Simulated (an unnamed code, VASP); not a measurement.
# Fe32N (interstitial N in bcc Fe, hop from an octahedral to the next octahedral site): VASP beside the unnamed code, part 2 of 2

Aim: how closely do two programs agree when they are given the same cell, functional and k mesh? The unnamed-code run is a path of several images between two structures; VASP solves one of them, and the two are compared there.

VASP 6.6.1 and the unnamed code.

So far. Step 3 (VASP: single point, PBE, pair 1): The run ends at a pressure of 4.88 GPa, with forces up to 0.27 eV/Å.

## Step 4: Comparison

Known differences besides the potentials themselves: VASP starts from the moments at which the unnamed code ended; the data sets hold 517 valence electrons in the unnamed code (on its default PAW (the set named soft_2) files) and 261 in VASP; the cutoff is 420 eV in the unnamed code and 520 eV in VASP (PREC = Accurate, projectors in real space). Total energies have different zeros and are not compared.

Forces on 7 of the 33 atoms, those with the largest forces and the largest differences (eV/Å; atoms numbered as in POSCAR):

```
atom        unnamed x, y, z           VASP x, y, z
 Fe4  -0.009, -0.009, 0.000  -0.058, -0.058, 0.000
 Fe7    0.000, 0.000, 0.003   0.000, 0.000, -0.274
 Fe8    0.009, 0.009, 0.000    0.058, 0.058, 0.000
Fe14   0.009, -0.009, 0.000   0.059, -0.058, 0.000
Fe22   -0.009, 0.009, 0.000   -0.058, 0.058, 0.000
Fe27    0.000, 0.000, 0.013    0.000, 0.000, 0.039
Fe29   0.000, 0.000, -0.003    0.000, 0.000, 0.274
```

The forces differ by 42 meV/Å r.m.s., where the r.m.s. force is 0.007 eV/Å in the unnamed code and 0.043 eV/Å in VASP: the atoms lie near their places of rest in the unnamed code, so a percentage would say little (all taken over all components). Moments aren't recorded for both runs of this pair, so they may hold unlike magnetic states.

## Step 5: unnamed code: path of images, PBE

A single point takes one fixed geometry, so differences don't come from the geometry; what else differs is listed under the comparison.

The unnamed-code run is a path of several images between two structures; VASP solves one of them, and the two are compared there.

This is the run of step 2 again, met here at its other cell.

## Step 6: VASP: single point, PBE, pair 2

The same cell, functional, mesh and smearing now go to VASP, with its own data sets.

Input file INCAR:

```
SYSTEM = Fe32N
PREC = Accurate
ENCUT = 520
EDIFF = 1E-06
NELM = 200
ISMEAR = 1
SIGMA = 0.1
LREAL = Auto
ALGO = Normal
GGA = PE
NBANDS = 196
ISPIN = 2
MAGMOM = 2.28 2.14 2.14 1.39 2.14 2.28 1.4 2.37 2.28 2.28 2.37 2.28 2.37 1.39 2.28 2.14 2.28 2.28 2.28 2.14 2.28 2.37 2.27 2.28 2.14 2.28 2.28 2.27 1.39 2.14 2.14 2.28 -0.09
LASPH = .TRUE.
LMAXMIX = 4
LORBIT = 11
LWAVE = .FALSE.
LCHARG = .FALSE.
ISIF = 2
GGA_COMPAT = .FALSE.
KPAR = 4
```

Input file POSCAR:

```
Fe32N
1.0
    0.0000000000      5.6679700047      5.6679700047
    5.6679700047      0.0000000000      5.6679700047
    5.6679700047      5.6679700047      0.0000000000
Fe N
32 1
Direct
    0.9980578585      0.9964209408      0.0037494906
    0.1235223545      0.1209249519      0.1317184105
    0.2519465521      0.2495201102      0.2465929599
    0.3808356428      0.3694716095      0.3655659783
    0.9968123508      0.0024425853      0.5017192218
    0.1231178004      0.1217275320      0.6246368624
    0.2272647877      0.2249445567      0.7753073845
    0.3747923857      0.3756224889      0.8700038984
    0.9982153222      0.4996706930      0.0032917429
    0.1271891876      0.6231406477      0.1257235835
    0.2508812677      0.7502073046      0.2499553630
    0.3748856289      0.8810061620      0.3729535439
    0.0000070572      0.4994647109      0.5006976038
    0.1158143038      0.6345008878      0.6306771202
    0.2507023677      0.7521423890      0.7507824665
    0.3760156631      0.8684568718      0.8792295118
    0.4995527495      0.9997789332      0.0003765016
    0.6262253500      0.1241510628      0.1239811607
    0.7535119269      0.2493612349      0.2479780237
    0.8819936407      0.3743376373      0.3733152254
    0.5010313212      0.9968178201      0.5004843882
    0.6201795347      0.1302311056      0.6245371795
    0.7506173280      0.2509167301      0.7492459375
    0.8693291418      0.3755470650      0.8784151108
    0.5008426293      0.4984359475      0.9976924719
    0.6286988987      0.6272234146      0.1191457434
    0.7539188627      0.7522203710      0.2479345337
    0.8759108633      0.8744223233      0.3770259014
    0.5256091683      0.5232076030      0.4770521011
    0.6294982149      0.6268436490      0.6258334107
    0.7479273878      0.7535646795      0.7506313542
    0.8742176645      0.8761469266      0.8759950204
    0.3443731174      0.4062735861      0.5936300822
```

Input file KPOINTS:

```
Automatic mesh
0
Gamma
2 2 2
0 0 0
```

The projector-augmented-wave data sets are Fe and N (PBE family, release 64).

Started as:

```bash
$ mpirun -np 4 vasp_std
```

Numbers of over 12 decimals in the logs are rounded to 6 here.

The log of the run:

```text
[... set-up lines as in an earlier step ...]
 entering main loop
       N       E                     dE             d eps       ncg     rms          rms(c)
DAV:   1     0.251190657892E+04    0.25119E+04   -0.10248E+05  6272   0.176E+03
DAV:   2     0.280603407840E+02   -0.24838E+04   -0.23505E+04  6272   0.388E+02
DAV:   3    -0.280505460230E+03   -0.30857E+03   -0.23817E+03  6480   0.177E+02
DAV:   4    -0.305671096465E+03   -0.25166E+02   -0.23411E+02  8524   0.515E+01
[...]
DAV:  27    -0.271428181145E+03   -0.45319E-05   -0.28646E-05  7692   0.594E-02    0.419E-02
DAV:  28    -0.271428172048E+03    0.90966E-05   -0.15351E-05  6952   0.541E-02    0.136E-02
DAV:  29    -0.271428171462E+03    0.58578E-06   -0.37851E-06  5944   0.195E-02
   1 F= -.27142817E+03 E0= -.27143533E+03  d E =0.214898E-01  mag=    69.8070
```

OUTCAR, selected parts (step 6):

```text
  Total        8.7552863      7.5293490     17.1212864      0.0146759      0.0161101     -0.0000625
  in kB       38.5184064     33.1249616     75.3241690      0.0645657      0.0708756     -0.0002751
  external PRESSURE =      48.9891790 kB  Pullay stress =       0.0000000 kB

 POSITION                                       TOTAL-FORCE (eV/Angst)
 -----------------------------------------------------------------------------------
      5.66894      5.67821     11.30465        -0.000910     -0.025524     -0.055246
      1.43197      1.44670      1.38552         0.014675     -0.016696     -0.013462
      2.81195      2.82571      2.84230         0.023135      0.003740      0.064693
      4.16617      4.23058      4.25272         0.287247     -0.143010     -0.000246
      2.85757      8.49363      5.66375        -0.024173      0.004495     -0.064698
      4.23037      4.23825      1.38778        -0.018495     -0.042988     -0.037275
      5.66940      5.68255      2.56311        -0.003967      0.005446     -0.531345
      7.06017      7.05547      4.25333        -0.026588     -0.074176     -0.001291
      2.85078      5.67651      8.48997        -0.016265     -0.057451      0.009063
      4.24454      1.43350      4.25285        -0.000610     -0.039757      0.002620
      5.66889      2.83873      5.67414        -0.001336     -0.108155      0.076909
      7.10741      4.23873      7.11836         0.019892     -0.052531      0.039267
      5.66889      2.83798      2.83099        -0.001372     -0.098819     -0.066089
      7.17099      4.23109      4.25276        -0.293539     -0.140807     -0.000635
[...]
-----------------------------------------------------------------------------------
    total drift:                                0.000973      0.000218      0.001851

  FREE ENERGIE OF THE ION-ELECTRON SYSTEM (eV)
  ---------------------------------------------------
  free  energy   TOTEN  =      -271.4281714622 eV

  energy  without entropy=     -271.4496612126  energy(sigma->0) =     -271.43533471

 magnetization (x)
# of ion       s       p       d       tot
------------------------------------------
    1       -0.011  -0.062   2.334   2.262
    2       -0.015  -0.056   2.223   2.152
    3       -0.013  -0.057   2.271   2.201
    4       -0.014  -0.036   1.935   1.885
    5       -0.013  -0.057   2.271   2.202
    6       -0.015  -0.053   2.287   2.218
    7       -0.016  -0.055   1.590   1.519
    8       -0.013  -0.041   2.398   2.344
    9       -0.013  -0.053   2.390   2.325
   10       -0.016  -0.057   2.274   2.201
   11       -0.012  -0.047   2.411   2.353
   12       -0.015  -0.053   2.286   2.217
   13       -0.012  -0.047   2.410   2.352
[...]
--------------------------------------------------
tot         -0.451  -1.770  71.872  69.651

[... 1 part as in an earlier step ...]
```

The run ends at a pressure of 4.90 GPa, with forces up to 1.3 eV/Å.

## Step 7: Side by side

What differs besides the data sets and the points named for the pairs above, as far as they apply: the data sets hold 517 valence electrons in the unnamed code (on its default PAW (the set named soft_2) files) and 261 in VASP. Total energies have different zeros and are not compared.

Forces on 7 of the 33 atoms, those with the largest forces and the largest differences (eV/Å; atoms numbered as in POSCAR):

```
atom         unnamed x, y, z            VASP x, y, z
 Fe4    0.408, -0.062, 0.000    0.287, -0.143, 0.000
 Fe7  -0.004, -0.058, -0.257   -0.004, 0.005, -0.531
Fe11   -0.001, -0.100, 0.078   -0.001, -0.108, 0.077
Fe13  -0.001, -0.091, -0.066  -0.001, -0.099, -0.066
Fe14   -0.413, -0.061, 0.000  -0.294, -0.141, -0.001
Fe29   -0.004, -0.055, 0.262    -0.004, 0.009, 0.540
 N33    0.008, 1.267, -0.023    0.008, 1.262, -0.025
```

The forces differ by 46 meV/Å r.m.s., which is 28.8 % of the r.m.s. force of 0.159 eV/Å (both taken over all components). Moments aren't recorded for both runs of this pair, so they may hold unlike magnetic states.

## Step 8: Summary of results

- r.m.s. force difference (single point, PBE, pair 1): 42 meV/Å
- r.m.s. force difference (single point, PBE, pair 2): 46 meV/Å

What this shows: The r.m.s. force difference is 46 meV/Å (single point, PBE, pair 2), beyond the 12 meV/Å picked in this series as the mark of a large difference. The data sets hold unlike numbers of valence electrons (517 in the unnamed code and 261 in VASP), so part of the differences may come from the potentials. What causes the difference of the single point, PBE, pair 1 pair stays open here. What causes the difference of the single point, PBE, pair 2 pair stays open here. How closely two codes agree says nothing of how well the functional describes the real material.

[Lines on the potential files, build, host, timing and source positions are cut from VASP's logs without a mark.]

[Logs are printed without paths, hosts, clocks, repeated set-up lines and the standing remarks that a program may print on its own settings, such as how far it seeks lower states.]

[Hosts, paths, dates, database ids (printed as entryN), source tags and the programs' standing remarks are cut or masked in the printed files.]

[VASP runs that did not converge can be left out without a line of their own.]
